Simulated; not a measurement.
# Cu2O (Cuprite) (Pn-3m): a series of runs

The runs below take Cu2O (Cuprite) through single point, equation of state, with r2SCAN+rVV10.

Program: an electronic-structure code. These are calculated values, not measurements. Logs are shortened: lines on timing, memory, paths and dates and some standing lists are left out, and cuts for length are marked.

**Measured values to compare with.**

From “Phonons, Nature of Bonding and Their Relation to Anomalous Thermal Expansion Behavior of M2O (M=Au, Ag, Cu)”, 2013, arxiv:1311.4701, for a bulk crystal of Cu2O: bulk modulus 112 GPa.

The runs below are set against these values where they give the same quantity.

## (1) Starting point

It takes space group Pn-3m (No. 224, cubic). The conventional cell has a = 4.260 Å, b = 4.260 Å, c = 4.260 Å, α = 90.00°, β = 90.00°, γ = 90.00°. Around Cu (site symmetry -3m) lie 2 O at 1.84 Å. O (site symmetry -43m) is surrounded by 4 Cu at 1.84 Å.

## (2) Single point, r2SCAN+rVV10, 12.11 Å³/atom (volume scaled by 0.94)

input.yaml

```yaml
crystal:
  lattice:
    - [4.1730368231, 0.0, 0.0]
    - [0.0, 4.1730368231, 0.0]
    - [0.0, 0.0, 4.1730368231]
  atoms:
    - { symbol: Cu, position: [0.75, 0.25, 0.75] }
    - { symbol: Cu, position: [0.75, 0.75, 0.25] }
    - { symbol: Cu, position: [0.25, 0.75, 0.75] }
    - { symbol: Cu, position: [0.25, 0.25, 0.25] }
    - { symbol: O, position: [0.5, 0.5, 0.5] }
    - { symbol: O, position: [0.0, 0.0, 0.0] }
hamiltonian:
  xc: r2scan
  pseudopotentials: { kind: paw }
  dispersion: rvv10
kpoints:
  mp_grid: { grid: [6, 6, 6] }
scf:
  occupations: { method: fermi_dirac, width: 0.05 }
output:
  forces: true
  stress: true
  eigenvalues: true
  write_density: true
  write_potential: true
  elf: true
  volumetric_format: npy
```

Potentials or basis: built-in PAW.

The run is started by

```sh
$ dft run input.yaml --threads 2 --pin off --max-ram 5120MiB --backend cpu --events-out ev --progress --plain --runs-dir out
```

Log:

```text
Warning: RAYON_NUM_THREADS=2 ignored (pool sized by the plan → 2); use --threads N
Engine: dft, aarch64-unknown-linux-gnu
Pseudopotentials: kind: paw
Pseudopotential: Cu, paw, valence charge 19, recommended cutoff 500 eV (meta_gga), Cu.paw
Pseudopotential: O, paw, valence charge 6, recommended cutoff 500 eV (meta_gga), O.paw
Functional definition: r2SCAN+rVV10
  parameter k0 = 0.174
  parameter k1 = 0.065
  parameter a1 = 4.9479
  exchange = r2scan_x(k0 = k0, k1 = k1, a1 = a1)
  correlation = r2scan_c + rvv10(11.95, 0.0093)
Crystal: 6 atoms, lattice volume = 72.670 Å³
Basis set: ecut = 500 eV, 1839 PW (Γ), exchange–correlation on 144×144×144 points (64 copies of the dense FFT grid, shifted against one another)
Bands: 53, of which v1, the nominal top of the filled ones, is band 44 counted from 1 (43 counted from 0)
Symmetry: 48 space group operations
Space group: Pn-3m (ITA 224), of the structure as read, at distance tolerance 4.2e-5 Å
k-points: 20 of 216
Non-local potential: Cu, projectors of the file, l = 0: 3, l = 1: 2, l = 2: 3, l = 3: 1
Non-local potential: O, projectors of the file, l = 0: 2, l = 1: 2, l = 2: 1
PAW form: soft (Blöchl's): semilocal exchange-correlation on the pseudo side does not see the compensation charge
rVV10 density: all electrons in the spheres
PAW frozen core: Cu, regenerated for the run's functional (the file was generated under x = pbe(κ = 0.804, μ = 0.2195149727645171), c = pbe(β = 0.06672455060314922))
PAW frozen core: O, regenerated for the run's functional (the file was generated under x = pbe(κ = 0.804, μ = 0.2195149727645171), c = pbe(β = 0.06672455060314922))
PAW one-centre angular grid: Cu, 590 points (default); XC on 160 Gauss nodes
PAW one-centre angular grid: O, 302 points (default); XC on 160 Gauss nodes
Initial density: superposition of atomic densities (neutral atoms: chi_scale 0, normalization atom), corrected by the library's trained network
Initial wavefunctions: pseudopotential atomic-orbital guess
Functional: x = r2scan, c = r2scan + rvv10(b = 11.95, C = 0.0093); τ floored in thin density (d = 2e-4 eV/Å³)
SCF iter   1: F=—  HF=-27654.973886 eV  |F-HF|=—  |Δ(HF+E_count)|=         —  Δρ=3.14e-2  dr2=4.11e-1  dr2_τ=1.26e-1  ethr=1.77e-3  ⟨swp⟩=6.0  Hψ=3817  notcnv=0  defer=2
preconditioner: auto → Resta (q_TF=auto, 2.817 Å⁻¹)  ε∞=9.5  [insulator: Δε(μ)=0.887 eV  Ē_g=11.184 eV  σ=0.050 eV  W_gap=1.00  n_scr=26 (ndim 8)  ℏωp=32.6 eV  f_vac=0.016  D(μ)=0.00/eV (n_scr^D=0)  ε∞_Penn≈9.5]
SCF iter   2: F=—  HF=-27654.992887 eV  |F-HF|=—  |Δ(HF+E_count)|=   1.90e-2  Δρ=1.55e-2  dr2=8.50e-2  dr2_τ=4.97e-3  ethr=4.67e-4  ⟨swp⟩=2.2  Hψ=1751  notcnv=0  defer=57
SCF iter   3: F=—  HF=-27654.955148 eV  |F-HF|=—  |Δ(HF+E_count)|=   3.77e-2  Δρ=6.87e-3  dr2=2.38e-2  dr2_τ=4.95e-4  ethr=9.66e-5  ⟨swp⟩=2.5  Hψ=1871  notcnv=0  defer=57
SCF iter   4: F=—  HF=-27654.950825 eV  |F-HF|=—  |Δ(HF+E_count)|=   4.32e-3  Δρ=1.17e-3  dr2=6.17e-4  dr2_τ=4.39e-5  ethr=2.70e-5  ⟨swp⟩=1.1  Hψ=1223  notcnv=0  defer=57
SCF iter   5: F=—  HF=-27654.951398 eV  |F-HF|=—  |Δ(HF+E_count)|=   5.73e-4  Δρ=6.19e-4  dr2=2.40e-4  dr2_τ=8.64e-6  ethr=7.01e-7  ⟨swp⟩=2.0  Hψ=1521  notcnv=0  defer=57
SCF iter   6: F=—  HF=-27654.951410 eV  |F-HF|=—  |Δ(HF+E_count)|=   1.26e-5  Δρ=3.55e-4  dr2=3.47e-5  dr2_τ=8.46e-6  ethr=2.73e-7  ⟨swp⟩=2.0  Hψ=1563  notcnv=0  defer=57
SCF iter   7: F=—  HF=-27654.951401 eV  |F-HF|=—  |Δ(HF+E_count)|=   9.46e-6  Δρ=6.48e-5  dr2=2.22e-6  dr2_τ=9.04e-8  ethr=3.94e-8  ⟨swp⟩=2.0  Hψ=1563  notcnv=0  defer=57
SCF iter   8: F=—  HF=-27654.951403 eV  |F-HF|=—  |Δ(HF+E_count)|=   2.18e-6  Δρ=2.07e-5  dr2=2.43e-7  dr2_τ=4.38e-9  ethr=2.52e-9  ⟨swp⟩=2.0  Hψ=1567  notcnv=0  defer=57
SCF iter   9: F=-27654.951403 eV  HF=-27654.951403 eV  |F-HF|=1.82e-9  |Δ(HF+E_count)|=   2.20e-8  Δρ=4.11e-6  dr2=6.09e-9  dr2_τ=2.21e-10  ethr=1.14e-10  ⟨swp⟩=11.3  Hψ=6213  notcnv=0
SCF 1 converged in 9 iterations: F = -27654.951403 eV  dr2 = 6.09e-9
SCF converged after 9 iterations
Free energy (F): -27654.951403 eV
Harris-Foulkes:  -27654.951403 eV  (|F-HF|=1.82e-9)
Internal energy: -27654.951400 eV  (E = F + TS)
E sigma→0 (E₀):  -27654.951402 eV
Entropy (-TS):   -0.000003 eV (-0.000 meV/atom)
Fermi energy:    12.401636 eV
--- Per-component energies (eV) ---
  E_band       = -1868.229414
  E_kinetic    = 1550.495236
  E_local      = -19349.663490  (includes V_loc(G=0)·N_el)
  E_nonlocal   = 1694.509471
  E_hartree    = 8472.227521
  E_xc         = -471.830760
  E_vxc        = -698.124095  (∫ρ·V_xc dr)
  E_paw        = -7043.877021  (= ΣΔE_a)
  E_vpaw       = -2057.729762  (= ΣTr[D̂ρ^β])
  E_aug_tail   = 0.001964  (compensation charges beyond the density's cutoff)
  E_vtau       = 47.815967  (kinetic-family band-sum trace: ∫τ·v_τ [+ j·A + Jᵃ·Aᵃ] dr)
  E_ewald      = -12505.546007
  E_core_change = -1.268314  (= ΣΔE_core)
  E_smearing   = -0.000003  (= −TS)
  E_closure    = -0.000000  (closes the sum)
  Σ components = -27654.951403   (vs F -27654.951403, Δ=0.00e0)
--- Forces (eV/Å), atoms counted from 1 ---
  atom   1  Cu     0.00000000    -0.00000000    -0.00000000
  atom   2  Cu     0.00000000    -0.00000000    -0.00000000
  atom   3  Cu     0.00000000    -0.00000000    -0.00000000
  atom   4  Cu     0.00000000    -0.00000000     0.00000000
  atom   5  O      0.00000000     0.00000000     0.00000000
  atom   6  O      0.00000000     0.00000000     0.00000000
  max |Σ_I F_I| component: 4.63e-18 eV/Å
--- Stress (GPa, compression-positive) ---
        5.846634       0.000000       0.000000
        0.000000       5.846634       0.000000
        0.000000       0.000000       5.846634
  P = ⅓ Tr σ = 5.8466 GPa (58.466 kbar)
--- Band table (eV; the first three rows and the last of 20) ---
  k-point 0: bands = ["-104.1881", "-104.1860", "-104.1860", "-104.1860", "-60.1946", "-60.1749", "-60.1749", "-60.1749", "-59.9678", "-59.9678", "-59.9577", "-59.9577", "-59.9577", "-59.9531", "-59.9531", "-59.9531", "-9.9941", "-9.1461", "3.8366", "3.8366", "3.8366", "6.4795", "6.4795", "6.4795", "6.5813", "8.4651", "8.4651", "8.6573", "8.6573", "8.6573", "9.5785", "9.5785", "9.7397", "9.7397", "9.7397", "9.8501", "9.8501", "9.8501", "10.1076", "10.1076", "10.1076", "11.9003", "11.9003", "11.9003", "12.8109", "13.1206", "13.1206", "20.7030", "20.7030", "20.7030", "21.7789", "21.7789", "21.7789"]
  k-point 1: bands = ["-104.1880", "-104.1861", "-104.1860", "-104.1860", "-60.1932", "-60.1762", "-60.1749", "-60.1749", "-59.9671", "-59.9668", "-59.9584", "-59.9575", "-59.9575", "-59.9541", "-59.9534", "-59.9534", "-9.9371", "-9.2023", "3.9172", "3.9496", "3.9496", "5.8921", "6.1950", "6.1950", "7.0210", "8.5201", "8.6453", "8.6617", "8.8610", "8.8610", "9.5652", "9.6004", "9.6773", "9.7507", "9.7711", "9.7711", "9.9301", "9.9301", "9.9547", "10.0770", "10.0770", "10.9128", "11.8268", "11.8268", "13.0563", "13.5944", "14.1853", "20.1529", "20.3665", "20.5426", "20.5426", "21.1801", "21.1801"]
  k-point 2: bands = ["-104.1876", "-104.1865", "-104.1860", "-104.1860", "-60.1896", "-60.1798", "-60.1748", "-60.1748", "-59.9653", "-59.9641", "-59.9602", "-59.9569", "-59.9569", "-59.9568", "-59.9539", "-59.9539", "-9.7813", "-9.3567", "4.1665", "4.2564", "4.2564", "5.1964", "5.6286", "5.6286", "7.5235", "8.5773", "8.6882", "8.9601", "9.2006", "9.2006", "9.3670", "9.4833", "9.5383", "9.6609", "9.7076", "9.7076", "9.8368", "9.9195", "9.9971", "9.9971", "10.2685", "10.2685", "11.6320", "11.6320", "13.7232", "14.7614", "14.9697", "18.2642", "20.2246", "20.2246", "20.2585", "20.3900", "20.3900"]
  k-point 19: bands = ["-104.1867", "-104.1865", "-104.1865", "-104.1865", "-60.1953", "-60.1748", "-60.1748", "-60.1748", "-59.9668", "-59.9668", "-59.9668", "-59.9536", "-59.9536", "-59.9535", "-59.9535", "-59.9535", "-9.8004", "-9.2326", "3.9613", "3.9613", "3.9613", "5.5274", "5.5274", "5.5274", "8.2894", "8.2894", "8.2894", "9.0071", "9.0071", "9.2831", "9.2831", "9.2831", "9.6904", "9.6904", "9.6904", "9.8659", "9.8659", "9.8659", "10.0495", "10.0495", "10.9255", "11.2475", "11.2475", "11.2475", "14.4827", "14.4827", "14.4827", "17.3558", "17.3558", "17.3558", "19.5924", "20.7760", "26.8098"]
```

rho_z.tsv:

```text
# z_ang	rho[e/angstrom^3]
# format = dft-planar-average/11
# lattice	4.173036823	0.000000000	0.000000000
# lattice	0.000000000	4.173036823	0.000000000
# lattice	0.000000000	0.000000000	4.173036823
# sites	6
# site	29	3.129777617	1.043259206	3.129777617
# site	29	3.129777617	3.129777617	1.043259206
# site	29	1.043259206	3.129777617	3.129777617
# site	29	1.043259206	1.043259206	1.043259206
# site	8	2.086518412	2.086518412	2.086518412
# site	8	0.000000000	0.000000000	0.000000000
0.000000	5.228205e-1
0.115918	5.134067e-1
0.231835	4.966945e-1
0.347753	5.045533e-1
0.463671	5.902055e-1
0.579588	8.343748e-1
[... 28 lines left out ...]
3.941201	4.966945e-1
4.057119	5.134067e-1
```

v_z.tsv:

```text
# z_ang	v_es[eV]	v_tot[eV]
# format = dft-planar-average/11
# xc	r2scan
# density_cutoff_ev	2500
# datasets	Cu=:simpson_from_first_knot:soft:shift=0	O=:simpson_from_first_knot:soft:shift=0
# lattice	4.173036823	0.000000000	0.000000000
# lattice	0.000000000	4.173036823	0.000000000
# lattice	0.000000000	0.000000000	4.173036823
# sites	6
# site	29	3.129777617	1.043259206	3.129777617
# site	29	3.129777617	3.129777617	1.043259206
# site	29	1.043259206	3.129777617	3.129777617
# site	29	1.043259206	1.043259206	1.043259206
# site	8	2.086518412	2.086518412	2.086518412
# site	8	0.000000000	0.000000000	0.000000000
0.000000	9.270256e0	-1.442924e0
0.115918	9.179862e0	-1.578088e0
0.231835	8.756739e0	-2.123805e0
0.347753	7.854853e0	-3.175412e0
0.463671	6.583910e0	-4.565280e0
0.579588	5.248288e0	-6.092425e0
[... 28 lines left out ...]
3.941201	8.756739e0	-2.123805e0
4.057119	9.179862e0	-1.578088e0
```

Run time: 9.5 s. Hardware: 2 threads of Arm Neoverse V1, shared host; peak memory 0.61 GiB.

What came out:

| Quantity | Value |
| --- | --- |
| Free energy | -27654.9514 eV |
| Pressure | 5.8 GPa |
| Band gap on the k mesh | 0.91 eV, direct |

Caveat: the PAW data sets come from PBE, with cores solved anew for the run's functional, which leaves a small shift of forces and pressure.

## (3) Single point, r2SCAN+rVV10, 12.37 Å³/atom (volume scaled by 0.96)

input.yaml: that of step 2 with these lines changed.

```diff
@@ -2,5 +2,5 @@
   lattice:
-    - [4.1730368231, 0.0, 0.0]
-    - [0.0, 4.1730368231, 0.0]
-    - [0.0, 0.0, 4.1730368231]
+    - [4.2024253747, 0.0, 0.0]
+    - [0.0, 4.2024253747, 0.0]
+    - [0.0, 0.0, 4.2024253747]
   atoms:
@@ -24,5 +24 @@
   eigenvalues: true
-  write_density: true
-  write_potential: true
-  elf: true
-  volumetric_format: npy
```

Potentials or basis: built-in PAW.

The run is started by

```sh
$ dft run input.yaml --threads 2 --pin off --max-ram 5120MiB --backend cpu --events-out ev --progress --plain --runs-dir out
```

Run time: 8 s. Hardware: 2 threads of Arm Neoverse V1, shared host; peak memory 0.61 GiB.

It converged, with:

* Free energy: -27654.9921 eV
* Pressure: 2.7 GPa
* Band gap on the k mesh: 0.86 eV, direct

Caveat: the PAW data sets come from PBE, with cores solved anew for the run's functional, which leaves a small shift of forces and pressure.

## (4) Single point, r2SCAN+rVV10, 12.63 Å³/atom (volume scaled by 0.98)

input.yaml: that of step 3 with these lines changed.

```diff
@@ -2,5 +2,5 @@
   lattice:
-    - [4.2024253747, 0.0, 0.0]
-    - [0.0, 4.2024253747, 0.0]
-    - [0.0, 0.0, 4.2024253747]
+    - [4.2314085345, 0.0, 0.0]
+    - [0.0, 4.2314085345, 0.0]
+    - [0.0, 0.0, 4.2314085345]
   atoms:
```

The run is started by

```sh
$ dft run input.yaml --threads 2 --pin off --max-ram 5120MiB --backend cpu --events-out ev --progress --plain --runs-dir out
```

It took 8 s on 2 threads of Arm Neoverse V1, shared host; peak memory 0.61 GiB.

Results (log left out):

* Free energy: -27655.0038 eV
* Pressure: -0.2 GPa
* Band gap on the k mesh: 0.81 eV, direct

Caveat: the PAW data sets come from PBE, with cores solved anew for the run's functional, which leaves a small shift of forces and pressure.

## (5) Single point, r2SCAN+rVV10, 12.88 Å³/atom

input.yaml: that of step 4 with these lines changed.

```diff
@@ -2,5 +2,5 @@
   lattice:
-    - [4.2314085345, 0.0, 0.0]
-    - [0.0, 4.2314085345, 0.0]
-    - [0.0, 0.0, 4.2314085345]
+    - [4.26, 0.0, 0.0]
+    - [0.0, 4.26, 0.0]
+    - [0.0, 0.0, 4.26]
   atoms:
```

The run is started by

```sh
$ dft run input.yaml --threads 2 --pin off --max-ram 5120MiB --backend cpu --events-out ev --progress --plain --runs-dir out
```

Run time: 8.1 s. Hardware: 2 threads of Arm Neoverse V1, shared host; peak memory 0.61 GiB.

It converged, with:

```
Free energy            : -27654.9895 eV
Pressure               : -2.7 GPa
Band gap on the k mesh : 0.76 eV, direct
```

Caveat: the PAW data sets come from PBE, with cores solved anew for the run's functional, which leaves a small shift of forces and pressure.

## (6) Single point, r2SCAN+rVV10, 13.14 Å³/atom (volume scaled by 1.02)

input.yaml: that of step 5 with these lines changed.

```diff
@@ -2,5 +2,5 @@
   lattice:
-    - [4.26, 0.0, 0.0]
-    - [0.0, 4.26, 0.0]
-    - [0.0, 0.0, 4.26]
+    - [4.2882127427, 0.0, 0.0]
+    - [0.0, 4.2882127427, 0.0]
+    - [0.0, 0.0, 4.2882127427]
   atoms:
```

Potentials or basis: built-in PAW.

The run is started by

```sh
$ dft run input.yaml --threads 2 --pin off --max-ram 5120MiB --backend cpu --events-out ev --progress --plain --runs-dir out
```

It took 7.6 s on 2 threads of Arm Neoverse V1, shared host; peak memory 0.61 GiB.

It converged, with:

| Property | Result |
| --- | --- |
| Free energy | -27654.9521 eV |
| Pressure | -5.0 GPa |
| Band gap on the k mesh | 0.72 eV, direct |

Caveat: the PAW data sets come from PBE, with cores solved anew for the run's functional, which leaves a small shift of forces and pressure.

## (7) Single point, r2SCAN+rVV10, 13.40 Å³/atom (volume scaled by 1.04)

input.yaml: that of step 6 with these lines changed.

```diff
@@ -2,5 +2,5 @@
   lattice:
-    - [4.2882127427, 0.0, 0.0]
-    - [0.0, 4.2882127427, 0.0]
-    - [0.0, 0.0, 4.2882127427]
+    - [4.3160590603, 0.0, 0.0]
+    - [0.0, 4.3160590603, 0.0]
+    - [0.0, 0.0, 4.3160590603]
   atoms:
```

The run is started by

```sh
$ dft run input.yaml --threads 2 --pin off --max-ram 5120MiB --backend cpu --events-out ev --progress --plain --runs-dir out
```

Run time: 7.7 s. Hardware: 2 threads of Arm Neoverse V1, shared host; peak memory 0.61 GiB.

It converged, with:

- Free energy: -27654.8943 eV
- Pressure: -7.0 GPa
- Band gap on the k mesh: 0.67 eV, direct

Caveat: the PAW data sets come from PBE, with cores solved anew for the run's functional, which leaves a small shift of forces and pressure.

## (8) Single point, r2SCAN+rVV10, 13.66 Å³/atom (volume scaled by 1.06)

input.yaml: that of step 7 with these lines changed.

```diff
@@ -2,5 +2,5 @@
   lattice:
-    - [4.3160590603, 0.0, 0.0]
-    - [0.0, 4.3160590603, 0.0]
-    - [0.0, 0.0, 4.3160590603]
+    - [4.3435506235, 0.0, 0.0]
+    - [0.0, 4.3435506235, 0.0]
+    - [0.0, 0.0, 4.3435506235]
   atoms:
```

The run is started by

```sh
$ dft run input.yaml --threads 2 --pin off --max-ram 5120MiB --backend cpu --events-out ev --progress --plain --runs-dir out
```

Wall time 7.8 s (2 threads of Arm Neoverse V1, shared host); peak memory 0.61 GiB.

Results (log left out):

| Quantity | Value |
| --- | --- |
| Free energy | -27654.8180 eV |
| Pressure | -8.8 GPa |
| Band gap on the k mesh | 0.63 eV, direct |

Caveat: the PAW data sets come from PBE, with cores solved anew for the run's functional, which leaves a small shift of forces and pressure.

## (9) Equation of state, r2SCAN+rVV10

Potentials or basis: built-in PAW.

No new run: the results of the series are fitted here.

Results:

```
Equilibrium volume                      : 12.61 Å³/atom
Bulk modulus                            : 132 GPa
Pressure derivative of the bulk modulus : 4.7
```

Energy against volume, from the lowest point:
| volume (Å³/atom) | energy (meV/atom) |
| --- | --- |
| 12.112 | 8.74 |
| 12.369 | 1.96 |
| 12.627 | 0.00 |
| 12.885 | 2.39 |
| 13.142 | 8.63 |
| 13.400 | 18.26 |
| 13.658 | 30.97 |

Caveat: the PAW data sets were made with another functional, which shifts forces and pressure a little; the run has no spin polarisation.

## (10) Against experiment

Step 9. A measured bulk modulus of Cu2O is 112 GPa (quoted in “Phonons, Nature of Bonding and Their Relation to Anomalous Thermal Expansion Behavior of M2O (M=Au, Ag, Cu)”, 2013, arxiv:1311.4701); the calculated 132 GPa misses it by +18.1 %. The fit is for a static lattice scaled at fixed shape and fixed fractional positions.
